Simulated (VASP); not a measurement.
# Fe (Im-3m) in VASP: notebook, part 2 of 2

VASP 6.6.1.

## Step 3: Relaxation of cell and atoms, PBE

This run uses another cell than the first one, of 10.47 Å³/atom, 0.871 times its volume.

File INCAR:

```
SYSTEM = Fe
  ALGO = Normal
  EDIFF = 1E-7
  EDIFFG = -0.002
  ENCUT = 520
  GGA = PE
  IBRION = 2
  ISIF = 3
  ISMEAR = 0
  LASPH = .True.
  LCHARG = .False.
  LREAL = .False.
  LWAVE = .False.
  NELM = 60
  NSW = 80
  PREC = Accurate
  SIGMA = 0.1
```

File KPOINTS:

```
k-points
0
Gamma
  20 20 20
  0 0 0
```

File POSCAR:

```
Fe                                      
1.0
   -1.3781282992      1.3781282992      1.3781282992
    1.3781282992     -1.3781282992      1.3781282992
    1.3781282992      1.3781282992     -1.3781282992
  Fe            
     1
Direct
     0.0000000000000000    0.0000000000000000    0.0000000000000000
```

Potentials or basis: VASP PAW PBE potentials, release 64 (Fe).

Started as:

```bash
cat potpaw_PBE.64/Fe/POTCAR > POTCAR
mpirun -np 1 vasp_std > vasp.out
```

OUTCAR:

```text
SYSTEM = Fe
   EDIFF = 1E-7
   EDIFFG = -0.002
   ENCUT = 520
   GGA = PE
   IBRION = 2
   ISIF = 3
   ISMEAR = 0
   LASPH = .True.
   LREAL = .False.
   NELM = 60
   NSW = 80
   PREC = Accurate

 ion  position               nearest neighbor table
   1  0.000  0.000  0.000-

  LATTYP: Found a body centered cubic cell.
 ALAT       =     2.7562565984

  Lattice vectors:

 A1 = (  -1.3781282992,   1.3781282992,   1.3781282992)
 A2 = (   1.3781282992,  -1.3781282992,   1.3781282992)
 A3 = (   1.3781282992,   1.3781282992,  -1.3781282992)

Analysis of symmetry for initial positions (statically):
=====================================================================
 Subroutine PRICEL returns:
 Original cell was already a primitive cell.

 Routine SETGRP: Setting up the symmetry group for a
 body centered cubic supercell.

 Subroutine GETGRP returns: Found 48 space group operations
 (whereof 48 operations were pure point group operations)
 out of a pool of 48 trial point group operations.

The static configuration has the point symmetry O_h .

Analysis of symmetry for dynamics (positions and initial velocities):
=====================================================================
 Subroutine PRICEL returns:
 Original cell was already a primitive cell.

 Routine SETGRP: Setting up the symmetry group for a
 body centered cubic supercell.

 Subroutine GETGRP returns: Found 48 space group operations
 (whereof 48 operations were pure point group operations)
 out of a pool of 48 trial point group operations.

The dynamic configuration has the point symmetry O_h .

 Subroutine INISYM returns: Found 48 space group operations
 (whereof 48 operations are pure point group operations),
 and found     1 'primitive' translations

----------------------------------------------------------------------------------------

                                     Primitive cell

  volume of cell :      10.4696

  direct lattice vectors                    reciprocal lattice vectors
    -1.378128299  1.378128299  1.378128299     0.000000000  0.362810923  0.362810923
     1.378128299 -1.378128299  1.378128299     0.362810923  0.000000000  0.362810923
     1.378128299  1.378128299 -1.378128299     0.362810923  0.362810923  0.000000000

  length of vectors
     2.386988234  2.386988234  2.386988234     0.513092128  0.513092128  0.513092128

  position of ions in fractional coordinates (direct lattice)
     0.000000000  0.000000000  0.000000000

  ion indices of the primitive-cell ions
   primitive index   ion index
                 1           1

----------------------------------------------------------------------------------------

 KPOINTS: k-points

Automatic generation of k-mesh.
 Grid dimensions read from file:
 generate k-points for:   20   20   20

 Generating k-lattice:

  Cartesian coordinates                     Fractional coordinates (reciprocal lattice)
     0.000000000  0.018140546  0.018140546     0.050000000  0.000000000  0.000000000
     0.018140546  0.000000000  0.018140546     0.000000000  0.050000000  0.000000000
     0.018140546  0.018140546  0.000000000     0.000000000  0.000000000  0.050000000

  Length of vectors
[... 44 lines left out ...]
   NGXF,Y,Z  is equivalent  to a cutoff of  25.07, 25.07, 25.07 a.u.
 SYSTEM =  Fe
   PREC   = accura    normal or accurate (medium, high low for compatibility)
   ISTART =      0    job   : 0-new  1-cont  2-samecut
   ICHARG =      2    charge: 1-file 2-atom 10-const
   ISPIN  =      1    spin polarized calculation?
   LNONCOLLINEAR =      F non collinear calculations
   LSORBIT =      F    spin-orbit coupling
   LASPH  =      T    aspherical Exc in radial PAW
   ENCUT  =  520.0 eV  38.22 Ry    6.18 a.u.   4.44  4.44  4.44*2*pi/ulx,y,z
   NELM   =     60;   NELMIN=  2; NELMDL= -5     # of ELM steps
   EDIFF  = 0.1E-06   stopping-criterion for ELM
   LREAL  =      F    real-space projection
   EDIFFG = -.2E-02   stopping-criterion for IOM
   NSW    =     80    number of steps for IOM
   IBRION =      2    ionic relax: 0-MD 1-quasi-New 2-CG
   NFREE  =      1    steps in history (QN), initial steepest desc. (CG)
   ISIF   =      3    stress and relaxation
   ISYM   =      2    0-nonsym 1-usesym 2-fastsym
   POTIM  = 0.5000    time-step for ionic-motion
   TEBEG  =    0.0;   TEEND  =   0.0 temperature during run
   PSTRESS=    0.0 pullay stress
   NELECT =       8.0000    total number of electrons
   NUPDOWN=      -1.0000    fix difference up-down
   EMIN   =  10.00;   EMAX   =-10.00  energy-range for DOS
   EFERMI =   0.00;   METHOD = LEGACY
   ISMEAR =     0;   SIGMA  =   0.10  broadening in eV -4-tet -1-fermi 0-gaus
   EFERMI_NEDOS =   21; number of points for ismear=-14 and -15
   IALGO  =     38    algorithm
   IMIX   =      4    mixing-type and parameters
     AMIX     =   0.40;   BMIX     =  1.00
     AMIX_MAG =   1.60;   BMIX_MAG =  1.00
  volume/ion in A,a.u.               =      10.47        70.65
  Fermi-wavevector in a.u.,A,eV,Ry     =   1.496678  2.828312 30.477682  2.240046
  Thomas-Fermi vector in A             =   2.608664
   LORBIT       =      0    0 simple, 1 ext, 2 COOP (PROOUT), +10 PAW based schemes
   GGA     = PE    functional components
   LHFCALC =     F    Hartree Fock is set to
   AEXX    =    0.0000 exact exchange contribution
   IVDW    =     0    specifies the selected vdW correction
   LEPSILON=     F    determine dielectric tensor
   LRPA    =     F    only Hartree local field effects (RPA)
 conjugate gradient relaxation of ions
 non-spin polarized calculation
 Gauss-broadening in eV      SIGMA  =   0.10
  energy-cutoff  :      520.00
  volume of cell :       10.47
 maximum number of plane-waves:       321
 NGX is ok and might be reduce to    18
   NGX =  9   NGY =  9   NGZ =  9

--------------------------------------- Ionic step        1  -------------------------------------------

 number of electron       7.9999994 magnetization

 Free energy of the ion-electron system (eV)
  ---------------------------------------------------
  ext. energy  EPLUGINS =         0.00000000
  ---------------------------------------------------
  free energy    TOTEN  =        -7.77121543 eV

  energy without entropy =       -7.75435741  energy(sigma->0) =       -7.76278642

------------------------ aborting loop because EDIFF is reached ----------------------------------------

  FORCE on cell =-STRESS in cart. coord.  units (eV):
  Direction    XX          YY          ZZ          XY          YZ          ZX
  --------------------------------------------------------------------------------------
  -------------------------------------------------------------------------------------
  Total        0.0053740      0.0053740      0.0053740      0.0000000      0.0000000     -0.0000000
  in kB        0.8223886      0.8223886      0.8223886      0.0000000      0.0000000     -0.0000000
  external PRESSURE =       0.8223886 kB  Pullay stress =       0.0000000 kB
[... 57 lines left out ...]
--------------------------------------- Ionic step        3  -------------------------------------------

 number of electron       7.9999994 magnetization

 Free energy of the ion-electron system (eV)
  ---------------------------------------------------
  ext. energy  EPLUGINS =         0.00000000
  ---------------------------------------------------
  free energy    TOTEN  =        -7.77121597 eV

  energy without entropy =       -7.75435346  energy(sigma->0) =       -7.76278472

 E-fermi :   6.7484     XC(G=0): -13.6281

 val. band max:        6.7472724648   @ k =   0.4000   0.1500   0.0500
 cond. band min:       6.7526335135   @ k =  -0.4500  -0.4500   0.3500
 fundamental gap:      0.0053610487
 Fermi energy:         6.7483788466

 k-point     1 :       0.0000    0.0000    0.0000
  band No.  band energies     occupation
      1      -2.1502      2.00000
      2       4.9570      2.00000
      3       4.9570      2.00000
      4       4.9570      2.00000
      5       6.7014      1.49391
      6       6.7014      1.49389
      7      32.4299      0.00000
      8      32.4299      0.00000
[... 243 lines left out ...]
 k-point    24 :       0.2500    0.1000    0.0000
  band No.  band energies     occupation
      1       1.2730      2.00000
      2       4.0893      2.00000
      3       4.5513      2.00000
      4       6.3945      2.00000
      5       6.9167      0.01730
      6       7.2649      0.00000
      7      21.5474      0.00000
      8      25.9456      0.00000

 [... further k-points ...]

------------------------ aborting loop because EDIFF is reached ----------------------------------------

  FORCE on cell =-STRESS in cart. coord.  units (eV):
  Direction    XX          YY          ZZ          XY          YZ          ZX
  --------------------------------------------------------------------------------------
  -------------------------------------------------------------------------------------
  Total        0.0009348      0.0009348      0.0009348      0.0000000      0.0000000     -0.0000000
  in kB        0.1430218      0.1430218      0.1430218      0.0000000      0.0000000     -0.0000000
  external PRESSURE =       0.1430218 kB  Pullay stress =       0.0000000 kB
[... 16 lines left out ...]
  FREE ENERGIE OF THE ION-ELECTRON SYSTEM (eV)
  ---------------------------------------------------
  free  energy   TOTEN  =        -7.7712159725 eV

  energy  without entropy=       -7.7543534627  energy(sigma->0) =       -7.76278472

 reached required accuracy - stopping structural energy minimisation
```

Run time: 27 s. Hardware: 1 thread of Intel Xeon Platinum 8259CL at 2.50GHz (Skylake/Cascade Lake), shared host; peak memory 0.14 GiB.

Results:

| Property | Result |
| --- | --- |
| Free energy | -7.7712 eV |
| Relaxed volume | 10.47 Å³/atom |
| Relaxed cell | a = 2.387 Å, b = 2.387 Å, c = 2.387 Å, α = 109.47°, β = 109.47°, γ = 109.47° |
| Space group after relaxing (to 0.05 Å) | Im-3m (No. 229) |
| Energy gained by relaxing | 0.0 meV/atom |
| Ionic steps | 3 |
| Pressure after relaxing | 0.0 GPa |
| Band gap on the k mesh | none (metal or under the smearing width) |

Final structure:
```yaml
crystal:
  lattice:
    - [-1.37822, 1.37822, 1.37822]
    - [1.37822, -1.37822, 1.37822]
    - [1.37822, 1.37822, -1.37822]
  atoms:
    - { symbol: Fe, position: [0.00000, 0.00000, 0.00000] }
```

Caveat: the run has no spin polarisation. Spin polarisation is off, so any magnetic state and its effect on volume and gap are missing.

## Step 4: Vibrations by finite differences, PBE

This run uses another cell than the first one, of 10.47 Å³/atom, 0.871 times its volume.

File INCAR:

```
SYSTEM = Fe
  ALGO = Normal
  EDIFF = 1E-8
  ENCUT = 520
  GGA = PE
  IBRION = 6
  ISIF = 3
  ISMEAR = 0
  LASPH = .True.
  LCHARG = .False.
  LREAL = .False.
  LWAVE = .False.
  NBANDS = 10
  NELM = 60
  NFREE = 2
  NSW = 1
  POTIM = 0.015
  PREC = Accurate
  SIGMA = 0.1
```

KPOINTS is that of step 3.

File POSCAR:

```
Fe                                      
1.0
   -1.3782169078      1.3782169078      1.3782169078
    1.3782169078     -1.3782169078      1.3782169078
    1.3782169078      1.3782169078     -1.3782169078
  Fe            
     1
Direct
     0.0000000000000000    0.0000000000000000    0.0000000000000000
```

Started as:

```bash
cat potpaw_PBE.64/Fe/POTCAR > POTCAR
mpirun -np 1 vasp_std > vasp.out
```

It took 15 min on 1 thread of Intel Xeon Platinum 8259CL at 2.50GHz (Skylake/Cascade Lake), shared host; peak memory 0.55 GiB.

It converged, with:

| Property | Result |
| --- | --- |
| Elastic constants C11, C12, C44 | 83, 361, 175 GPa |
| Voigt bulk modulus | 268 GPa |

Elastic tensor in Voigt notation (GPa, in the Cartesian axes of the cell as first typed):
```
 83 361 361   0   0   0
361  83 361   0   0   0
361 361  83   0   0   0
  0   0   0 175   0   0
  0   0   0   0 175   0
  0   0   0   0   0 175
```

Clamped-ion elastic tensor (GPa):
```
 83 361 361   0   0   0
361  83 361   0   0   0
361 361  83   0   0   0
  0   0   0 175   0   0
  0   0   0   0 175   0
  0   0   0   0   0 175
```

Caveat: the elastic tensor has a negative eigenvalue, so either the cell is unstable as it stands or the mesh is too thin; the run has no spin polarisation. Spin polarisation is off, so any magnetic state and its effect on volume and gap are missing.
